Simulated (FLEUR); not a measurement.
**NiS in FLEUR: convergence with Kmax**

Input of the first run (Kmax 2.6); the others differ in this setting and in those tied to it:

Contents of inp.xml:

```xml
<?xml version="1.0" encoding="UTF-8" standalone="no"?>
<fleurInput fleurInputVersion="0.39">
   <comment>
      NiS                                                                                                 
   </comment>
   <calculationSetup>
      <cutoffs Kmax="2.6" Gmax="16.5" GmaxXC="16.5" numbands="0"/>
      <scfLoop itmax="60" minDistance="0.00001" maxIterBroyd="15" imix="Anderson" alpha="0.05" precondParam="0.0" spinf="2.0" sdNocoIR="T"/>
      <coreElectrons ctail="T" frcor="F" kcrel="0" coretail_lmax="0"/>
      <xcFunctional name="PBEs" relativisticCorrections="F"/>
      <magnetism jspins="2"/>
      <soc l_soc="F" theta="0.0" phi="0.0" spav="F"/>
      <expertModes spex="0" secvar="F"/>
      <geometryOptimization l_f="T" forcealpha="1.0" forcemix="BFGS" epsdisp="0.0005" epsforce="0.0002"/>
      <ldaU l_linMix="F" mixParam="0.05" spinf="1.0"/>
   </calculationSetup>
   <cell>
      <bzIntegration valenceElectrons="48.0" mode="hist" fermiSmearingEnergy="0.00183747">
         <kPointListSelection listName="default-1"/>
         <!-- k-points included here -->
         <xi:include xmlns:xi="http://www.w3.org/2001/XInclude" href="kpts.xml"> </xi:include>
      </bzIntegration>
      <!-- symmetry operations included here -->
      <xi:include xmlns:xi="http://www.w3.org/2001/XInclude" href="sym.xml"> </xi:include>
      <bulkLattice scale="1.0">
         <bravaisMatrix>
            <row-1>    6.4723119767549990     0.0000000000000000     0.0000000000000000</row-1>
            <row-2>   -3.2361559883774995     5.6051865931604787     0.0000000000000000</row-2>
            <row-3>    0.0000000000000000     0.0000000000000000    10.0911375053639993</row-3>
         </bravaisMatrix>
      </bulkLattice>
   </cell>
   <atomSpecies>
      <species name="Nickel (Ni1.000" element="Ni" atomicNumber="28">
         <mtSphere radius="2.2" gridPoints="735" logIncrement="0.017"/>
         <atomicCutoffs lmax="9" lnonsphr="7"/>
         <electronConfig flipSpins="F">
            <coreConfig>(1s1/2) (2s1/2) (2p1/2) (2p3/2)</coreConfig>
            <valenceConfig>(3s1/2) (3p1/2) (3p3/2) (4s1/2) (3d3/2) (3d5/2)</valenceConfig>
            <stateOccupation state="(3d3/2)" spinUp="1.6" spinDown="1.6"/>
            <stateOccupation state="(3d5/2)" spinUp="2.9" spinDown="1.9"/>
         </electronConfig>
         <energyParameters s="4" p="4" d="3" f="4"/>
         <lo type="SCLO" l="0" n="3" eDeriv="0"/>
         <lo type="SCLO" l="1" n="3" eDeriv="0"/>
         <lo type="SCLO" l="1" n="3" eDeriv="1"/>
         <lo type="SCLO" l="2" n="3" eDeriv="2"/>
         <lo type="SCLO" l="3" n="4" eDeriv="2"/>
      </species>
      <species name="Sulfur (S)" element="S" atomicNumber="16">
         <mtSphere radius="1.94" gridPoints="649" logIncrement="0.018"/>
         <atomicCutoffs lmax="8" lnonsphr="6"/>
         <electronConfig flipSpins="F">
            <coreConfig>(1s1/2) (2s1/2) (2p1/2) (2p3/2)</coreConfig>
            <valenceConfig>(3s1/2) (3p1/2) (3p3/2)</valenceConfig>
            <stateOccupation state="(3p1/2)" spinUp="0.666667" spinDown="0.666667"/>
            <stateOccupation state="(3p3/2)" spinUp="1.333333" spinDown="1.333333"/>
         </electronConfig>
         <energyParameters s="3" p="3" d="3" f="4"/>
         <lo type="SCLO" l="0" n="3" eDeriv="2"/>
         <lo type="SCLO" l="1" n="3" eDeriv="2"/>
         <lo type="SCLO" l="2" n="3" eDeriv="2"/>
         <lo type="SCLO" l="3" n="4" eDeriv="2"/>
      </species>
   </atomSpecies>
   <atomGroups>
      <atomGroup species="Nickel (Ni1.000">
         <relPos label="                   1">.0000000000 .0000000000 1.000/2.000</relPos>
         <relPos label="                   2">.0000000000 .0000000000 .0000000000</relPos>
         <force calculate="T" relaxXYZ="TTT"/>
      </atomGroup>
      <atomGroup species="Sulfur (S)">
         <relPos label="                   3">-1.000/3.000 1.000/3.000 -1.000/4.000</relPos>
         <relPos label="                   4">1.000/3.000 -1.000/3.000 1.000/4.000</relPos>
         <force calculate="T" relaxXYZ="TTT"/>
      </atomGroup>
   </atomGroups>
   <output dos="F" band="F" slice="F">
      <checks vchk="F" cdinf="F"/>
      <bandDOS minEnergy="-.5*Htr" maxEnergy="0.5*Htr" sigma="0.015" storeEVData="T"/>
      <vacuumDOS vacdos="F" integ="F" star="F" nstars="0" locx1="0.0" locy1="0.0" locx2="0.0" locy2="0.0" nstm="0" tworkf="0.0"/>
      <unfoldingBand unfoldBand="F" supercellX="1" supercellY="1" supercellZ="1"/>
      <plotting iplot="0" polar="F">
         <plot TwoD="T" vec1="  1.0  0.0  0.0" vec2="  0.0  1.0  0.0" vec3="  0.0  0.0  1.0" zero="  0.0  0.0  0.0" file="plot"/>
      </plotting>
      <chargeDensitySlicing numkpt="0" minEigenval="0.0" maxEigenval="0.0" nnne="0" pallst="F"/>
      <specialOutput eonly="F"/>
      <moessbauerParams electricFieldGradient="T" isomerShift="T" coreHyperfine="T" valenceHyperfine="T"/>
      <magneticCircularDichroism mcd="F" energyLo="-10.0" energyUp="0.0"/>
   </output>
  <!-- We include the file relax.xml here to enable relaxations (see documentation) -->
  <xi:include xmlns:xi="http://www.w3.org/2001/XInclude" href="relax.xml"> <xi:fallback/> </xi:include>
</fleurInput>
```

Contents of crystal.txt:

```
NiS
&input cartesian=F /
3.4250000000  0.0000000000  0.0000000000
-1.7125000000  2.9661370080  0.0000000000
0.0000000000  0.0000000000  5.3400000000
1.8897261246
1.0 1.0 1.0

4
28 0.0000000000  0.0000000000  0.5000000000 : 1.000
28 0.0000000000  0.0000000000  0.0000000000 : 1.000
16 0.6666666667  0.3333333333  0.7500000000
16 0.3333333333  0.6666666667  0.2500000000

&kpt div1=7 div2=7 div3=4 gamma=T /
```

Potentials or basis: all-electron, FLAPW.

Launch:

```bash
$ inpgen -f crystal.txt -profile fastHighL
$ # inp.xml edited to the form shown
$ fleur_MPI
```

Hardware: 1 thread of Intel(R) Xeon(R) Platinum 8259CL CPU @ 2.50GHz (Skylake/Cascade Lake) (shared host).

| Kmax | energy less the tightest run, at zero smearing (meV/atom) | SCF cycles | CPU time (s) | peak memory (GiB) |
| --- | --- | --- | --- | --- |
| 2.6 | 1843.53 | 27 | 170 | 0.08 |
| 3 | 576.54 | 28 | 210 | 0.08 |
| 3.4 | 153.51 | 28 | 240 | 0.08 |
| 3.8 | 38.75 | 28 | 290 | 0.08 |
| 4.2 | 9.12 | 28 | 380 | 0.08 |
| 4.6 | 1.73 | 28 | 450 | 0.09 |
| 5 | 0.00 | 28 | 670 | 0.1 |
| 5.5 | timed out after 1000 s | - | - | - |

Not settled before the last step: the energy (to 1 meV/atom). The tightest run that finished is the yardstick and may itself not be fully converged.
